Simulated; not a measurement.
input.yaml:

```yaml
crystal:
  lattice:
    - [3.1923371412, 0.0, 0.0]
    - [0.0, 3.8605155904, 0.0]
    - [0.0, 0.0, 8.0296539693]
  atoms:
    - { symbol: Cl, position: [0.0, 0.5129516379, 0.6845138625] }
    - { symbol: Cl, position: [0.5, 0.0, 0.3154861375] }
    - { symbol: Cr, position: [0.0, 0.0, 0.1046844622], spin: 2.69 }
    - { symbol: Cr, position: [0.5, 0.5, 0.8953155378], spin: 2.69 }
    - { symbol: O, position: [0.5, 0.0, 0.9487221871] }
    - { symbol: O, position: [0.0, 0.5, 0.0512778129] }
basis:
  ecutwfc: 500
  ecutrho_ratio: 4
kpoints:
  mp_grid: { grid: [10, 8, 4] }
hamiltonian:
  xc: r2scan
scf:
  occupations: { method: gaussian, width: 0.05 }
output:
  forces: true
  stress: true
  eigenvalues: true
  populations: true
  write_density: true
  write_potential: true
  elf: true
  volumetric_format: npy
magnetization:
  spin_polarized: true
checkpoint:
  read: start.run
```

Launched as:
```sh
dft run input.yaml --threads 4 --pin off --max-ram 7168MiB --backend cpu --events-out ev --progress --plain --runs-dir out
```

The folder start.run holds the converged state of an earlier run on the same cell; the run starts from that state's density and uses only the symmetry operations that the state has.

The chain of runs began from a structure of the Materials Project database, expanded in volume; all values here are this work's own. Such entries can be computed or ordered models and not known phases.

**Question.** Before reading the output: what should come out?

**Answer.** Pressure 0.0 GPa, gap on the mesh 1.57 eV, site spin moments Cr 2.45 μB, largest force component 0.091 eV/Å (r²SCAN, scalar-relativistic).

The output:

```
Pseudopotentials: kind: paw
Pseudopotential: Cl, paw, valence charge 7, recommended cutoff 500 eV (meta_gga), Cl.paw
Pseudopotential: Cr, paw, valence charge 14, recommended cutoff 500 eV (meta_gga), Cr.paw
Pseudopotential: O, paw, valence charge 6, recommended cutoff 500 eV (meta_gga), O.paw
Crystal: 6 atoms, lattice volume = 98.958 Å³
Basis set: ecut = 500 eV, 2505 PW (Γ), exchange–correlation on 96×120×240 points (64 copies of the dense FFT grid, shifted against one another)
Bands: 36, of which v1, the nominal top of the filled ones, is band 27 counted from 1 (26 counted from 0)
Symmetry: 2 space group operations
Space group: Pm (ITA 6), of the structure as read, at distance tolerance 4.6e-5 Å
Magnetic group: BNS 6.18 (UNI 25), of the structure as read, at distance tolerance 4.6e-5 Å
k-points: 108 of 320 (time reversal used)
Initial density: read from a saved state, or passed on in memory by an earlier SCF of this step, an earlier step, the calling program or the single point that the run made first, carried with its atoms to this geometry
Starting moments: Σ|m| = 5.38 μB on 2 of 6 sites; this step starts from the density that it was given
Initial wavefunctions: pseudopotential atomic-orbital guess
Functional: x = r2scan, c = r2scan; τ floored in thin density (d = 2e-4 eV/Å³)
iter 1 solved again at ethr=3.57e-6 eV; its pass at ethr=3.10e-3 eV (dr2=1.93e-3 eV) is discarded
```

```
SCF iter   1: F=—  HF=-10076.507643 eV  |F-HF|=—  |Δ(HF+E_count)|=         —  Δρ=1.05e-3 (↑1.05e-3 ↓7.18e-4)  dr2=1.82e-3  dr2_τ=6.84e-3  dr2_m=8.34e-5  M=6.000 μB ∫|m|=6.173 μB  β_m=1.20  ethr=3.57e-6  ⟨swp⟩=2.8  Hψ=47937  notcnv=0
SCF iter   2: F=—  HF=-10076.507607 eV  |F-HF|=—  |Δ(HF+E_count)|=   3.65e-5  Δρ=6.16e-4 (↑6.16e-4 ↓5.74e-4)  dr2=7.78e-4  dr2_τ=3.77e-6  dr2_m=3.86e-6  M=6.000 μB ∫|m|=6.173 μB  β_m=1.20  ethr=3.37e-6  ⟨swp⟩=2.0  Hψ=13365  notcnv=0  κ⁻¹=1.0e0(r=1)
SCF iter   3: F=—  HF=-10076.507573 eV  |F-HF|=—  |Δ(HF+E_count)|=   3.36e-5  Δρ=3.31e-4 (↑3.31e-4 ↓3.29e-4)  dr2=2.49e-4  dr2_τ=1.41e-6  dr2_m=4.88e-7  M=6.000 μB ∫|m|=6.173 μB  β_m=1.20  ethr=1.44e-6  ⟨swp⟩=2.0  Hψ=9884  notcnv=0  κ⁻¹=2.3e-2(r=2)
SCF iter   4: F=—  HF=-10076.507605 eV  |F-HF|=—  |Δ(HF+E_count)|=   3.25e-5  Δρ=9.84e-5 (↑9.34e-5 ↓9.84e-5)  dr2=2.98e-5  dr2_τ=2.63e-7  dr2_m=2.87e-7  M=6.000 μB ∫|m|=6.173 μB  β_m=1.20  ethr=4.61e-7  ⟨swp⟩=2.0  Hψ=11304  notcnv=0  κ⁻¹=8.7e-4(r=3)
SCF iter   5: F=—  HF=-10076.507625 eV  |F-HF|=—  |Δ(HF+E_count)|=   1.96e-5  Δρ=6.13e-5 (↑6.13e-5 ↓5.69e-5)  dr2=1.16e-5  dr2_τ=1.06e-7  dr2_m=8.02e-8  M=6.000 μB ∫|m|=6.173 μB  β_m=1.20  ethr=5.52e-8  ⟨swp⟩=2.0  Hψ=10135  notcnv=0  κ⁻¹=3.5e-4(r=4)
SCF iter   6: F=—  HF=-10076.507634 eV  |F-HF|=—  |Δ(HF+E_count)|=   9.52e-6  Δρ=2.54e-5 (↑2.39e-5 ↓2.54e-5)  dr2=1.34e-6  dr2_τ=1.64e-8  dr2_m=4.59e-8  M=6.000 μB ∫|m|=6.173 μB  β_m=1.20  ethr=2.15e-8  ⟨swp⟩=2.0  Hψ=11378  notcnv=0  κ⁻¹=8.8e-5(r=5)
SCF iter   7: F=—  HF=-10076.507636 eV  |F-HF|=—  |Δ(HF+E_count)|=   1.49e-6  Δρ=1.51e-5 (↑1.51e-5 ↓1.49e-5)  dr2=5.11e-7  dr2_τ=4.68e-9  dr2_m=1.20e-9  M=6.000 μB ∫|m|=6.173 μB  β_m=1.20  ethr=2.48e-9  ⟨swp⟩=2.0  Hψ=11314  notcnv=0  κ⁻¹=1.3e-5(r=6)
SCF iter   8: F=—  HF=-10076.507637 eV  |F-HF|=—  |Δ(HF+E_count)|=   5.69e-7  Δρ=6.76e-6 (↑6.76e-6 ↓5.43e-6)  dr2=1.03e-7  dr2_τ=9.84e-10  dr2_m=2.69e-9  M=6.000 μB ∫|m|=6.173 μB  β_m=1.20  ethr=9.46e-10  ⟨swp⟩=2.0  Hψ=11113  notcnv=0  κ⁻¹=4.7e-6(r=7)
SCF iter   9: F=-10076.507637 eV  HF=-10076.507637 eV  |F-HF|=1.72e-8  |Δ(HF+E_count)|=   1.24e-7  Δρ=2.28e-6 (↑2.17e-6 ↓2.28e-6)  dr2=1.70e-8  dr2_τ=2.02e-10  dr2_m=6.96e-11  M=6.000 μB ∫|m|=6.173 μB  ethr=1.85e-10  ⟨swp⟩=8.5  Hψ=42943  notcnv=0
```

```
SCF 1 converged in 9 iterations: F = -10076.507637 eV  dr2 = 1.70e-8
SCF converged after 9 iterations
Magnetization: 6.0000 μB (30.0000 up, 24.0000 down)
Absolute magnetization: 6.1728 μB (∫|ρ↑−ρ↓|, with the PAW one-centre terms)
Per-site moments (μB) at R_I (Å): [(0.00825, 0.95993), (0.00835, 0.95970), (2.44560, 0.81564), (2.44570, 0.81564), (0.01852, 0.81564), (0.01851, 0.81564)]
Free energy (F): -10076.507637 eV
E sigma→0 (E₀):  -10076.507637 eV
Fermi energy:    6.927200 eV
--- Per-component energies (eV) ---
  E_band       = -747.309851
  E_kinetic    = 1354.302439
  E_local      = -8458.546581  (includes V_loc(G=0)·N_el)
  E_nonlocal   = 314.926425
  E_hartree    = 3712.541971
  E_xc         = -627.701087
  E_vxc        = -875.974299  (∫ρ·V_xc dr)
  E_paw        = -4061.079592  (= ΣΔE_a)
  E_vpaw       = -559.215730  (= ΣTr[D̂ρ^β])
  E_aug_tail   = 0.002464  (compensation charges beyond the density's cutoff)
  E_vtau       = 52.107019  (kinetic-family band-sum trace: ∫τ·v_τ [+ j·A + Jᵃ·Aᵃ] dr)
  E_ewald      = -2310.072325
  E_core_change = -0.881350  (= ΣΔE_core)
  E_smearing   =  0.000000  (= −TS)
--- Forces (eV/Å), atoms counted from 1 ---
  atom   1  Cl     0.00000000    -0.07319906     0.00479851
  atom   2  Cl     0.00000000     0.00259512    -0.00091825
  atom   3  Cr     0.00000000    -0.00112306     0.00275531
  atom   4  Cr     0.00000000     0.09120286    -0.00791749
  atom   5  O      0.00000000     0.00820116    -0.00059780
  atom   6  O      0.00000000    -0.02769486     0.00186258
--- Stress (GPa, compression-positive) ---
       -0.028912       0.000000       0.000000
        0.000000       0.004007       0.126464
        0.000000       0.126569      -0.016207
  P = ⅓ Tr σ = -0.0137 GPa (-0.137 kbar)
--- Löwdin populations: 6 sites ---
  site symbol       q [e]    m [muB]
     0     Cl      7.2967     0.0259
     1     Cl      7.2964     0.0260
     2     Cr     12.7607     2.8817
     3     Cr     12.7606     2.8819
     4      O      6.7928     0.0373
     5      O      6.7928     0.0373
```

Cost: 53 s on 4 threads of Arm Neoverse V2, with other jobs on the host, peak memory 1 GiB.

Semilocal functionals underestimate band gaps, commonly by a third or more. The run wasn't fully tested for a lower electronic state. Site moments are of spin, integrated over atomic spheres. The structure is built of weakly bound layers, and this functional has no dispersion term, so their spacing and all that hangs on it (volume, the soft elastic constants, low modes, dielectric constants) are poorly given.
